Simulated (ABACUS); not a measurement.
Crystal: GeS2.

```
Ge S
1.0
     3.48735    0.00000    0.00000
     0.00000    3.48735    0.00000
     0.00000    0.00000   11.38043
Ge S
2 4
Direct
  0.50000 0.50000 0.00000
  0.00000 0.00000 0.50000
  0.50000 0.00000 0.12346
  0.50000 0.00000 0.62346
  0.00000 0.50000 0.37654
  0.00000 0.50000 0.87654
```

Measurements of this composition are mostly on another form, of space group No. 14.

```yaml
Program: ABACUS 3.10.1
Task: single point
Functional: PBE
Potentials_or_basis: PseudoDojo NC SR 0.4.1 PBE standard
Cutoff: 1075 eV
Density_cutoff: 4299 eV
Basis: plane waves
k_mesh: 8 × 8 × 3
Occupations: fermi-dirac, width 0.05 eV
Spin: no spin polarisation
```

On this cell: pressure 2.5 GPa; largest force 0.323 eV/Å; band gap on the k mesh 1.13 eV, indirect (least direct gap 1.38 eV).

The same run follows on a disturbed copy (atoms moved at random, drawn with an rms of 0.05 Å):

```
CELL_PARAMETERS angstrom
3.48735 0.00000 0.00000
0.00000 3.48735 0.00000
0.00000 0.00000 11.38043
ATOMIC_POSITIONS crystal
Ge 0.49437 0.50189 0.99834
Ge 0.99925 0.98242 0.50303
S 0.50265 0.00540 0.12594
S 0.49769 0.00793 0.62623
S 0.99382 0.49643 0.37595
S 0.99470 0.51276 0.87797
```

**Question.** What changes?

**Answer.** The energy moves by +5.1 meV/atom; pressure 2.0 GPa; largest force 1.057 eV/Å; band gap on the k mesh 0.94 eV, indirect (least direct gap 1.23 eV).

Forces on the atoms (eV/Å):
```
Ge   0.034  0.093  1.052
Ge  -0.062  0.399 -0.506
S   -0.047 -0.071 -0.274
S    0.036 -0.066  0.312
S    0.027 -0.330  0.188
S    0.012 -0.024 -0.773
```

Stress tensor (GPa, compression positive):
```
 2.85  0.01 -0.07
 0.01  1.03  0.38
-0.07  0.38  2.01
```

Caveats: an odd mesh through Γ misses points on the zone boundary, where band edges often lie; this functional lacks dispersion, which binds the layers, so the pressure and a relaxed spacing across them are unreliable (some runs).

Run times: of two timed runs behind this (PBE single point; inputs of 6 atoms), the shorter needed 39 s of wall time and the longer 3.2 min, on 4 MPI ranks of Intel Xeon Platinum 8559C (Emerald Rapids). Launch command: `OMP_NUM_THREADS=1 mpirun -np 4 abacus > log`. The hosts were shared with other jobs.
